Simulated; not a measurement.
# HfAs: a trial structure relaxed, part 2 of 3

Where does HfAs go from the start given, structure listed in a database for this formula (P6_3/mmc, No. 194)?

DFT PBE, scalar-relativistic, plane waves, PAW. Earlier steps stand in the parts before.

### 3 Relaxing cell and atoms

input.yaml

```yaml
crystal:
  lattice:
    - [3.7867015565, 0.0, 0.0]
    - [-1.8933507782, 3.2793797445, 0.0]
    - [0.0, 0.0, 12.68227822]
  atoms:
    - { symbol: Hf, position: [0.33333333, 0.66666667, 0.38307015] }
    - { symbol: Hf, position: [0.66666667, 0.33333333, 0.88307015] }
    - { symbol: Hf, position: [0.66666667, 0.33333333, 0.61692985] }
    - { symbol: Hf, position: [0.33333333, 0.66666667, 0.11692985] }
    - { symbol: As, position: [0.66666667, 0.33333333, 0.25] }
    - { symbol: As, position: [0.33333333, 0.66666667, 0.75] }
    - { symbol: As, position: [0.0, 0.0, 0.5] }
    - { symbol: As, position: [0.0, 0.0, 0.0] }
basis:
  ecutwfc: 420
kpoints:
  mp_grid: { grid: [12, 12, 4] }
hamiltonian:
  xc: pbe
scf:
  occupations: { method: gaussian, width: 0.1 }
output:
  forces: true
  stress: true
  eigenvalues: true
relax:
  adjacent_minimum: "off"
  f_tol: 0.01
  max_steps: 80
  cell: { stress_tol: 0.05 }
```

On the command line:

```console
> dft run input.yaml --threads 1 --pin off --max-ram 2560MiB --backend cpu --events-out ev --progress --plain --runs-dir out
```

What it wrote:

```text
Warning: RAYON_NUM_THREADS=1 ignored (pool sized by the plan → 1); use --threads N
Engine: dft, aarch64-unknown-linux-gnu
Pseudopotentials: kind: paw
Pseudopotential: Hf, paw, valence charge 26, recommended cutoff 420 eV (normal), Hf.paw
Pseudopotential: As, paw, valence charge 15, recommended cutoff 420 eV (normal), As.paw
Functional definition: PBE
  parameter kappa = 0.804
  parameter beta = 0.06672455060314922
  exchange = pbe_x(kappa = kappa, mu = beta*pi^2/3)
  correlation = pbe_c(beta = beta)
Crystal: 8 atoms, lattice volume = 157.489 Å³
Basis set: ecut = 420 eV, 3055 PW (Γ), exchange–correlation on 54×54×180 points (8 copies of the dense FFT grid, shifted against one another)
Bands: 99, of which v1, the nominal top of the filled ones, is band 82 counted from 1 (81 counted from 0)
Symmetry: 24 space group operations
Space group: P63/mmc (ITA 194), of the structure as read, at distance tolerance 5.4e-5 Å
k-points: 57 of 576
Non-local potential: Hf, projectors of the file, l = 0: 3, l = 1: 2, l = 2: 2, l = 3: 3
Non-local potential: As, projectors of the file, l = 0: 2, l = 1: 2, l = 2: 3, l = 3: 1
PAW form: soft (Blöchl's): semilocal exchange-correlation on the pseudo side does not see the compensation charge
PAW one-centre angular grid: Hf, 590 points (default); XC on 64 Gauss nodes
PAW one-centre angular grid: As, 590 points (default); XC on 64 Gauss nodes
Initial density: superposition of atomic densities (neutral atoms: chi_scale 0, normalization atom), corrected by the library's trained network
Initial wavefunctions: pseudopotential atomic-orbital guess
Functional: x = pbe(κ = 0.804, μ = 0.2195149727645171), c = pbe(β = 0.06672455060314922)
SCF iter   1: F=—  HF=-82317.912420 eV  |F-HF|=—  |Δ(HF+E_count)|=         —  Δρ=2.49e-3  dr2=1.22e-2  ethr=1.77e-3  ⟨swp⟩=5.5  Hψ=17527  notcnv=0  defer=25
preconditioner: auto → Kerker (q_TF=auto, 2.747 Å⁻¹)  [metal: Δε(μ)=0.024 eV  Ē_g=22.482 eV  σ=0.100 eV  W_gap=0.13  n_scr=52 (ndim 8)  ℏωp=37.0 eV  f_vac=0.005  D(μ)=3.00/eV (n_scr^D=6)]
SCF iter   2: F=—  HF=-82317.911991 eV  |F-HF|=—  |Δ(HF+E_count)|=   4.29e-4  Δρ=1.61e-3  dr2=5.52e-3  ethr=7.45e-6  ⟨swp⟩=2.0  Hψ=8862  notcnv=0  defer=25
SCF iter   3: F=—  HF=-82317.911721 eV  |F-HF|=—  |Δ(HF+E_count)|=   2.70e-4  Δρ=3.71e-4  dr2=3.29e-4  ethr=3.37e-6  ⟨swp⟩=2.0  Hψ=7732  notcnv=0  defer=25
SCF iter   4: F=—  HF=-82317.911517 eV  |F-HF|=—  |Δ(HF+E_count)|=   2.04e-4  Δρ=2.59e-4  dr2=1.67e-4  ethr=2.01e-7  ⟨swp⟩=2.0  Hψ=9793  notcnv=0  defer=25
SCF iter   5: F=—  HF=-82317.911492 eV  |F-HF|=—  |Δ(HF+E_count)|=   2.44e-5  Δρ=8.91e-5  dr2=2.55e-5  ethr=1.02e-7  ⟨swp⟩=2.0  Hψ=7561  notcnv=0  defer=25
SCF iter   6: F=—  HF=-82317.911447 eV  |F-HF|=—  |Δ(HF+E_count)|=   4.58e-5  Δρ=2.88e-5  dr2=1.27e-6  ethr=1.56e-8  ⟨swp⟩=2.0  Hψ=8992  notcnv=0  defer=25
SCF iter   7: F=—  HF=-82317.911446 eV  |F-HF|=—  |Δ(HF+E_count)|=   3.87e-7  Δρ=1.56e-5  dr2=4.13e-7  ethr=7.75e-10  ⟨swp⟩=2.0  Hψ=9790  notcnv=0  defer=25
SCF iter   8: F=-82317.911446 eV  HF=-82317.911446 eV  |F-HF|=2.71e-8  |Δ(HF+E_count)|=   3.08e-8  Δρ=2.85e-6  dr2=2.65e-8  ethr=6.10e-11  ⟨swp⟩=7.4  Hψ=26400  notcnv=0
SCF 1 converged in 8 iterations: F = -82317.911446 eV  dr2 = 2.65e-8
relax step   1: F+E_penalty+E_count = -82317.91144623 eV  Δ(F+E_penalty+E_count) = +0.000e0 eV  max|allowed force component| = 8.763e-3 eV/Å  Δτ_max = 0.0000 Å  P = +2.183 GPa  Ω = 157.489 Å³  (8 SCF iters, dr2 threshold 1.00e-7 eV, accepted)
Crystal: 8 atoms, lattice volume = 164.201 Å³
Basis set: ecut = 420 eV, 3211 PW (Γ), exchange–correlation on 54×54×180 points (8 copies of the dense FFT grid, shifted against one another)
Initial density: handed on by an earlier stage of this run
Initial wavefunctions: those handed on with the density
iter 1 solved again at ethr=1.93e-5 eV; its pass at ethr=3.10e-3 eV (dr2=3.17e-2 eV) is discarded
SCF iter   1: F=—  HF=-82317.890487 eV  |F-HF|=—  |Δ(HF+E_count)|=         —  Δρ=3.26e-3  dr2=3.19e-2  ethr=1.93e-5  ⟨swp⟩=1.9  Hψ=25039  notcnv=0
preconditioner: auto → Kerker (q_TF=auto, 2.728 Å⁻¹)  [metal: Δε(μ)=0.021 eV  Ē_g=22.417 eV  σ=0.100 eV  W_gap=0.12  n_scr=64 (ndim 8)  ℏωp=36.2 eV  f_vac=0.006  D(μ)=2.96/eV (n_scr^D=6)]
SCF iter   2: F=—  HF=-82317.884101 eV  |F-HF|=—  |Δ(HF+E_count)|=   6.39e-3  Δρ=1.88e-3  dr2=1.13e-2  ethr=1.93e-5  ⟨swp⟩=2.0  Hψ=6176  notcnv=0
SCF iter   3: F=—  HF=-82317.880706 eV  |F-HF|=—  |Δ(HF+E_count)|=   3.40e-3  Δρ=5.09e-4  dr2=7.38e-4  ethr=6.88e-6  ⟨swp⟩=2.0  Hψ=10102  notcnv=0
SCF iter   4: F=—  HF=-82317.880358 eV  |F-HF|=—  |Δ(HF+E_count)|=   3.49e-4  Δρ=3.05e-4  dr2=2.71e-4  ethr=4.50e-7  ⟨swp⟩=2.0  Hψ=10104  notcnv=0
SCF iter   5: F=—  HF=-82317.880302 eV  |F-HF|=—  |Δ(HF+E_count)|=   5.62e-5  Δρ=1.01e-4  dr2=2.79e-5  ethr=1.65e-7  ⟨swp⟩=2.0  Hψ=8267  notcnv=0
SCF iter   6: F=—  HF=-82317.880274 eV  |F-HF|=—  |Δ(HF+E_count)|=   2.75e-5  Δρ=7.58e-5  dr2=8.26e-6  ethr=1.70e-8  ⟨swp⟩=2.0  Hψ=10330  notcnv=0
SCF iter   7: F=—  HF=-82317.880275 eV  |F-HF|=—  |Δ(HF+E_count)|=   5.80e-7  Δρ=1.98e-5  dr2=7.65e-7  ethr=4.88e-10  ⟨swp⟩=3.5  Hψ=26317  notcnv=0
SCF iter   8: F=-82317.880275 eV  HF=-82317.880275 eV  |F-HF|=2.68e-8  |Δ(HF+E_count)|=   1.44e-7  Δρ=7.08e-6  dr2=1.44e-7  ethr=4.66e-10  ⟨swp⟩=4.6  Hψ=21171  notcnv=0
SCF 2 converged in 8 iterations: F = -82317.880275 eV  dr2 = 1.44e-7
relax step   2: F+E_penalty+E_count = -82317.88027481 eV  Δ(F+E_penalty+E_count) = +3.117e-2 eV  max|allowed force component| = 2.027e-1 eV/Å  Δτ_max = 0.0144 Å  P = -3.016 GPa  Ω = 164.201 Å³  energy of the carried Pulay correction = -1.532e-3 eV  (8 SCF iters, dr2 threshold 8.00e-7 eV, rejected (line search))
Crystal: 8 atoms, lattice volume = 160.244 Å³
Basis set: ecut = 420 eV, 3115 PW (Γ), exchange–correlation on 54×54×180 points (8 copies of the dense FFT grid, shifted against one another)
iter 1 solved again at ethr=8.75e-6 eV; its pass at ethr=3.10e-3 eV (dr2=1.43e-2 eV) is discarded
SCF iter   1: F=—  HF=-82317.933223 eV  |F-HF|=—  |Δ(HF+E_count)|=         —  Δρ=2.17e-3  dr2=1.44e-2  ethr=8.75e-6  ⟨swp⟩=1.3  Hψ=26203  notcnv=0
preconditioner: auto → Kerker (q_TF=auto, 2.739 Å⁻¹)  [metal: Δε(μ)=0.037 eV  Ē_g=22.436 eV  σ=0.100 eV  W_gap=0.20  n_scr=52 (ndim 8)  ℏωp=36.6 eV  f_vac=0.004  D(μ)=3.02/eV (n_scr^D=6)]
SCF iter   2: F=—  HF=-82317.930637 eV  |F-HF|=—  |Δ(HF+E_count)|=   2.59e-3  Δρ=1.26e-3  dr2=5.58e-3  ethr=8.75e-6  ⟨swp⟩=2.0  Hψ=6089  notcnv=0
SCF iter   3: F=—  HF=-82317.929161 eV  |F-HF|=—  |Δ(HF+E_count)|=   1.48e-3  Δρ=3.54e-4  dr2=4.54e-4  ethr=3.40e-6  ⟨swp⟩=2.1  Hψ=9214  notcnv=0
SCF iter   4: F=—  HF=-82317.928932 eV  |F-HF|=—  |Δ(HF+E_count)|=   2.29e-4  Δρ=2.20e-4  dr2=1.78e-4  ethr=2.77e-7  ⟨swp⟩=2.0  Hψ=10120  notcnv=0
SCF iter   5: F=—  HF=-82317.928917 eV  |F-HF|=—  |Δ(HF+E_count)|=   1.51e-5  Δρ=7.78e-5  dr2=2.37e-5  ethr=1.09e-7  ⟨swp⟩=2.0  Hψ=10098  notcnv=0
SCF iter   6: F=—  HF=-82317.928840 eV  |F-HF|=—  |Δ(HF+E_count)|=   7.75e-5  Δρ=5.21e-5  dr2=4.60e-6  ethr=1.44e-8  ⟨swp⟩=2.0  Hψ=10329  notcnv=0
SCF iter   7: F=—  HF=-82317.928835 eV  |F-HF|=—  |Δ(HF+E_count)|=   5.21e-6  Δρ=1.38e-5  dr2=3.40e-7  ethr=2.80e-9  ⟨swp⟩=2.0  Hψ=10330  notcnv=0
SCF iter   8: F=—  HF=-82317.928835 eV  |F-HF|=—  |Δ(HF+E_count)|=   7.14e-8  Δρ=3.42e-6  dr2=3.35e-8  ethr=2.08e-10  ⟨swp⟩=2.0  Hψ=10329  notcnv=0
SCF iter   9: F=—  HF=-82317.928835 eV  |F-HF|=—  |Δ(HF+E_count)|=   1.47e-8  Δρ=1.16e-6  dr2=3.52e-9  ethr=2.04e-11  ⟨swp⟩=2.0  Hψ=9535  notcnv=0
SCF iter  10: F=—  HF=-82317.928835 eV  |F-HF|=—  |Δ(HF+E_count)|=  2.04e-10  Δρ=5.03e-7  dr2=1.38e-9  ethr=2.15e-12  ⟨swp⟩=2.0  Hψ=10326  notcnv=0
SCF iter  11: F=—  HF=-82317.928835 eV  |F-HF|=—  |Δ(HF+E_count)|=  8.29e-10  Δρ=3.56e-7  dr2=4.52e-10  ethr=1.00e-12  ⟨swp⟩=2.0  Hψ=10101  notcnv=0
SCF iter  12: F=—  HF=-82317.928835 eV  |F-HF|=—  |Δ(HF+E_count)|=  1.16e-10  Δρ=1.63e-7  dr2=1.21e-10  ethr=1.00e-12  ⟨swp⟩=1.8  Hψ=5913  notcnv=0
SCF iter  13: F=-82317.928835 eV  HF=-82317.928835 eV  |F-HF|=2.91e-11  |Δ(HF+E_count)|=  2.91e-11  Δρ=5.87e-8  dr2=1.82e-11  ethr=1.00e-12  ⟨swp⟩=4.1  Hψ=19397  notcnv=0
SCF 3 converged in 13 iterations: F = -82317.928835 eV  dr2 = 1.82e-11
relax step   3: F+E_penalty+E_count = -82317.92883471 eV  Δ(F+E_penalty+E_count) = -1.739e-2 eV  max|allowed force component| = 1.390e-2 eV/Å  Δτ_max = 0.0015 Å  P = -0.088 GPa  Ω = 160.244 Å³  energy of the carried Pulay correction = -6.371e-4 eV  (13 SCF iters, accepted)
[... 11 lines left out ...]
relax step   4: F+E_penalty+E_count = -82317.92892736 eV  Δ(F+E_penalty+E_count) = -9.265e-5 eV  max|allowed force component| = 2.049e-3 eV/Å  Δτ_max = 0.0009 Å  P = +0.000 GPa  Ω = 160.121 Å³  energy of the carried Pulay correction = -6.087e-4 eV  (7 SCF iters, dr2 threshold 2.36e-8 eV, accepted)
Initial wavefunctions: pseudopotential atomic-orbital guess (no wavefunctions were taken with the density)
iter 1 solved again at ethr=2.59e-8 eV; its pass at ethr=3.10e-3 eV (dr2=4.24e-5 eV) is discarded
SCF iter   1: F=—  HF=-82317.929614 eV  |F-HF|=—  |Δ(HF+E_count)|=         —  Δρ=2.15e-5  dr2=8.34e-8  ethr=2.59e-8  ⟨swp⟩=3.3  Hψ=33730  notcnv=0
preconditioner: auto → Kerker (q_TF=auto, 2.739 Å⁻¹)  [metal: Δε(μ)=0.034 eV  Ē_g=22.453 eV  σ=0.100 eV  W_gap=0.19  n_scr=52 (ndim 8)  ℏωp=36.7 eV  f_vac=0.004  D(μ)=3.01/eV (n_scr^D=6)]
SCF iter   2: F=—  HF=-82317.929549 eV  |F-HF|=—  |Δ(HF+E_count)|=   6.57e-5  Δρ=1.43e-5  dr2=1.21e-7  ethr=5.08e-11  ⟨swp⟩=3.1  Hψ=12701  notcnv=0
SCF iter   3: F=—  HF=-82317.929549 eV  |F-HF|=—  |Δ(HF+E_count)|=   2.04e-7  Δρ=8.08e-6  dr2=3.00e-8  ethr=5.08e-11  ⟨swp⟩=2.0  Hψ=9026  notcnv=0
SCF iter   4: F=—  HF=-82317.929549 eV  |F-HF|=—  |Δ(HF+E_count)|=   1.20e-7  Δρ=2.17e-6  dr2=3.03e-9  ethr=1.83e-11  ⟨swp⟩=2.2  Hψ=8607  notcnv=0
SCF iter   5: F=—  HF=-82317.929549 eV  |F-HF|=—  |Δ(HF+E_count)|=   4.25e-9  Δρ=4.13e-7  dr2=2.81e-10  ethr=1.85e-12  ⟨swp⟩=2.0  Hψ=10340  notcnv=0
SCF iter   6: F=-82317.929549 eV  HF=-82317.929549 eV  |F-HF|=1.46e-11  |Δ(HF+E_count)|=  1.60e-10  Δρ=1.57e-7  dr2=4.81e-11  ethr=1.00e-12  ⟨swp⟩=4.7  Hψ=21277  notcnv=0
SCF 5 converged in 6 iterations: F = -82317.929549 eV  dr2 = 4.81e-11
relax step   5: F+E_penalty+E_count = -82317.92954889 eV  Δ(F+E_penalty+E_count) = -6.215e-4 eV  max|allowed force component| = 2.061e-3 eV/Å  Δτ_max = 0.0000 Å  P = +0.001 GPa  Ω = 160.121 Å³  stress off target by 1.61e-2 GPa  SCF on the basis re-selected at this cell (its energy is not comparable with the rows above)  (6 SCF iters)
basis re-selected at this cell: Δ(F+E_penalty+E_count) = -6.215e-4 eV, ΔP = +0.001 GPa vs the last step (what re-selecting the basis moved, of the pressure what is left beyond the Pulay correction that the steps carried, after the strain that the cell walked since its last selection, with what the two solves' SCF thresholds leave and, on support functions, any second-order correction that the steps lacked; it is no measure of the basis error at this ecutwfc). This SCF's stress stands 1.61e-2 GPa from its target on what of the cell is left free (relax.cell.stress_tol is 5.00e-2 GPa) and its largest allowed force component is 2.06e-3 eV/Å (relax.f_tol is 1.00e-2 eV/Å): within both
SCF converged after 6 iterations
Free energy (F): -82317.929549 eV
Harris-Foulkes:  -82317.929549 eV  (|F-HF|=1.46e-11)
Internal energy: -82317.914487 eV  (E = F + TS)
E sigma→0 (E₀):  -82317.922018 eV
Entropy (-TS):   -0.015062 eV (-1.883 meV/atom)
Fermi energy:    17.483349 eV
--- Per-component energies (eV) ---
  E_band       = -727.258975
  E_kinetic    = 2108.334304
  E_local      = -27422.001631  (includes V_loc(G=0)·N_el)
  E_nonlocal   = -7660.161270
  E_hartree    = 13501.552745
  E_xc         = -1519.002629
  E_vxc        = -1385.620391  (∫ρ·V_xc dr)
  E_paw        = -35048.304705  (= ΣΔE_a)
  E_vpaw       = 6629.084604  (= ΣTr[D̂ρ^β])
  E_aug_tail   = 0.000028  (compensation charges beyond the density's cutoff)
  E_ewald      = -26278.331329
  E_smearing   = -0.015062  (= −TS)
  E_closure    = 0.000000  (closes the sum)
  Σ components = -82317.929549   (vs F -82317.929549, Δ=0.00e0)
--- Forces (eV/Å), atoms counted from 1 ---
  atom   1  Hf     0.00000000    -0.00000000    -0.00206081
  atom   2  Hf    -0.00000000     0.00000000    -0.00206081
  atom   3  Hf     0.00000000     0.00000000     0.00206081
  atom   4  Hf    -0.00000000    -0.00000000     0.00206081
  atom   5  As     0.00000000     0.00000000     0.00000000
  atom   6  As    -0.00000000    -0.00000000     0.00000000
  atom   7  As     0.00000000     0.00000000     0.00000000
  atom   8  As    -0.00000000    -0.00000000     0.00000000
  max |Σ_I F_I| component: 1.16e-17 eV/Å
--- Stress (GPa, compression-positive) ---
        0.009585      -0.000000      -0.000000
       -0.000000       0.009585       0.000000
       -0.000000       0.000000      -0.016143
  P = ⅓ Tr σ = 0.0010 GPa (0.010 kbar)
--- Band table (eV; the first three rows and the last of 57) ---
  k-point 0: bands = ["-45.3368", "-45.3330", "-45.3328", "-45.3291", "-18.4263", "-18.4263", "-18.4263", "-18.4263", "-18.3931", "-18.3931", "-18.3857", "-18.3857", "-18.3857", "-18.3857", "-18.0996", "-18.0996", "-18.0995", "-18.0995", "-18.0883", "-18.0883", "-18.0883", "-18.0883", "-18.0864", "-18.0864", "-14.1079", "-14.0076", "-13.9927", "-13.9858", "-13.9858", "-13.9857", "-13.9857", "-13.9741", "-13.9741", "-13.9739", "-13.9739", "-13.8896", "4.1364", "4.4900", "4.6385", "4.6426", "4.6621", "4.6764", "4.6764", "4.6825", "4.6825", "4.6871", "4.6871", "4.6877", "4.6878", "4.6883", "4.6884", "4.6884", "4.6919", "4.6919", "4.6960", "4.6977", "4.6999", "4.6999", "4.7026", "4.7072", "4.7072", "4.7093", "4.7093", "4.7153", "4.7153", "4.9336", "5.3769", "6.4334", "10.5823", "12.6303", "13.4298", "13.7923", "13.7923", "14.3566", "14.3566", "15.2851", "15.2851", "16.3876", "17.0087", "17.2467", "17.2467", "17.3875", "17.3875", "17.3943", "17.3943", "18.0761", "18.3760", "18.3760", "18.5160", "18.5738", "18.5738", "19.6285", "19.6285", "20.4565", "20.6641", "21.0334", "21.2566", "21.2566", "22.4144"]
  k-point 1: bands = ["-45.3365", "-45.3344", "-45.3315", "-45.3294", "-18.4263", "-18.4263", "-18.4263", "-18.4263", "-18.3931", "-18.3931", "-18.3857", "-18.3857", "-18.3857", "-18.3857", "-18.0996", "-18.0996", "-18.0995", "-18.0995", "-18.0883", "-18.0883", "-18.0883", "-18.0883", "-18.0864", "-18.0864", "-14.0999", "-14.0423", "-13.9858", "-13.9858", "-13.9857", "-13.9857", "-13.9741", "-13.9741", "-13.9740", "-13.9740", "-13.9576", "-13.8981", "4.1838", "4.4434", "4.6395", "4.6423", "4.6661", "4.6770", "4.6770", "4.6810", "4.6810", "4.6877", "4.6878", "4.6882", "4.6882", "4.6883", "4.6884", "4.6891", "4.6914", "4.6914", "4.6940", "4.6948", "4.7007", "4.7007", "4.7053", "4.7053", "4.7065", "4.7111", "4.7111", "4.7147", "4.7147", "4.8094", "5.6048", "6.3026", "10.7845", "12.0497", "13.8451", "13.8451", "14.0799", "14.2163", "14.2163", "15.5325", "15.5325", "15.8958", "16.7287", "16.7287", "17.2427", "17.2993", "17.2993", "17.6150", "17.6150", "17.8449", "18.6094", "18.6094", "18.8262", "18.9323", "18.9323", "19.4760", "19.4760", "19.9819", "20.6346", "20.6346", "20.9730", "21.6412", "22.7983"]
  k-point 2: bands = ["-45.3356", "-45.3356", "-45.3302", "-45.3302", "-18.4263", "-18.4263", "-18.4263", "-18.4263", "-18.3931", "-18.3931", "-18.3857", "-18.3857", "-18.3857", "-18.3857", "-18.0995", "-18.0995", "-18.0995", "-18.0995", "-18.0883", "-18.0883", "-18.0883", "-18.0883", "-18.0864", "-18.0864", "-14.0768", "-14.0768", "-13.9857", "-13.9857", "-13.9857", "-13.9857", "-13.9740", "-13.9740", "-13.9740", "-13.9740", "-13.9221", "-13.9221", "4.3099", "4.3099", "4.6413", "4.6413", "4.6787", "4.6787", "4.6787", "4.6787", "4.6812", "4.6812", "4.6877", "4.6877", "4.6884", "4.6884", "4.6900", "4.6900", "4.6900", "4.6900", "4.6911", "4.6911", "4.7028", "4.7028", "4.7028", "4.7028", "4.7132", "4.7132", "4.7132", "4.7132", "4.7227", "4.7227", "5.9811", "5.9811", "11.3201", "11.3201", "13.9974", "13.9974", "13.9974", "13.9974", "15.0196", "15.0196", "16.0684", "16.0684", "16.0684", "16.0684", "17.4464", "17.4464", "17.4464", "17.4464", "17.5378", "17.5378", "19.0950", "19.0950", "19.0950", "19.0950", "19.3601", "19.3601", "19.7106", "19.7106", "19.7106", "19.7106", "21.8279", "21.8279", "22.4943"]
  k-point 56: bands = ["-45.3313", "-45.3313", "-45.3274", "-45.3274", "-18.4251", "-18.4251", "-18.4250", "-18.4250", "-18.3904", "-18.3904", "-18.3845", "-18.3845", "-18.3845", "-18.3845", "-18.1019", "-18.1019", "-18.1002", "-18.1002", "-18.0870", "-18.0870", "-18.0854", "-18.0854", "-18.0849", "-18.0849", "-14.0902", "-14.0902", "-14.0739", "-14.0739", "-14.0725", "-14.0725", "-14.0452", "-14.0452", "-13.9998", "-13.9998", "-13.9046", "-13.9046", "4.6356", "4.6356", "4.6659", "4.6659", "4.6705", "4.6705", "4.6724", "4.6724", "4.6797", "4.6797", "4.6804", "4.6804", "4.6917", "4.6917", "4.6934", "4.6934", "4.6955", "4.6955", "4.6982", "4.6982", "4.7030", "4.7030", "4.7069", "4.7069", "4.7077", "4.7077", "4.7150", "4.7150", "5.9996", "5.9996", "6.6033", "6.6033", "11.7635", "11.7635", "12.3562", "12.3562", "12.7815", "12.7815", "13.7003", "13.7003", "13.8545", "13.8545", "14.1592", "14.1592", "17.9098", "17.9098", "18.1282", "18.1282", "18.4604", "18.4604", "19.6820", "19.6820", "20.0927", "20.0927", "20.4100", "20.4100", "20.6705", "20.6705", "21.6819", "21.6819", "21.8100", "21.8100", "22.8319"]
--- Relaxed structure (4 steps of the walk, 3 accepted, 1 SCFs on fresh bases) ---
  F+E_penalty+E_count = -82317.92954889 eV   max|allowed force component| = 2.061e-3 eV/Å   (the final SCF, on the basis selected at the relaxed cell)
  cell:  # Å, volume = 160.1210 Å³
    - [3.804029265249831, -2.8999699585347925e-11, 9.003131978773059e-35]
    - [-1.902014632599801, 3.2943859804603064, 1.1092316025393728e-34]
    - [3.015295050426181e-34, 6.030590100852362e-34, 12.777033274426827]
  atoms:
    - { symbol: Hf, position: [0.3333333333333334, 0.6666666666666667, 0.38311120679922955] }
    - { symbol: Hf, position: [0.6666666666666667, 0.3333333333333333, 0.8831112067992297] }
    - { symbol: Hf, position: [0.6666666666666667, 0.3333333333333333, 0.6168887932007705] }
    - { symbol: Hf, position: [0.3333333333333334, 0.6666666666666667, 0.1168887932007704] }
    - { symbol: As, position: [0.6666666666666667, 0.3333333333333333, 0.25] }
    - { symbol: As, position: [0.3333333333333334, 0.6666666666666667, 0.75] }
    - { symbol: As, position: [8.947564024691131e-35, -1.942895712907111e-34, 0.5] }
    - { symbol: As, position: [4.890491896473052e-35, -2.0973638557853557e-34, -6.4117157442720754e-21] }
```

Run time: 4.5 min. Hardware: 1 thread of Arm Neoverse V2, shared host; peak memory 0.87 GiB.

The steps of the relaxation:

| step | E - E(step 1) (eV/cell) | largest force component (eV/Å) | pressure (GPa) | volume (Å³) |
| --- | --- | --- | --- | --- |
| 1 | 0.0000 | 0.0088 | 2.18 | 157.49 |
| 2 | 0.0312 | 0.2027 | -3.02 | 164.20 |
| 3 | -0.0174 | 0.0139 | -0.09 | 160.24 |
| 4 | -0.0175 | 0.0020 | 0.00 | 160.12 |
| 5 | -0.0181 | 0.0021 | 0.00 | 160.12 |

Step 1 is the start. Step 5 repeats the geometry before it on a plane-wave basis chosen anew for that cell, so its energy need not be comparable with the rows above. Step 2 was tried and not accepted.

|  | before | after | change |
| --- | --- | --- | --- |
| a (Å) | 3.787 | 3.804 | +0.5 % |
| b (Å) | 3.787 | 3.804 | +0.5 % |
| c (Å) | 12.682 | 12.777 | +0.7 % |
| volume (Å³/atom) | 19.69 | 20.02 | +1.7 % |
| shortest distance (Å) | 2.642 | 2.656 | +0.5 % |
| space group (0.01 Å) | P6_3/mmc | P6_3/mmc | same |

Forces and stress were held to the start's 24 operations: a distortion of lower symmetry was not tested.

(Part 2 of 3 ends here.)
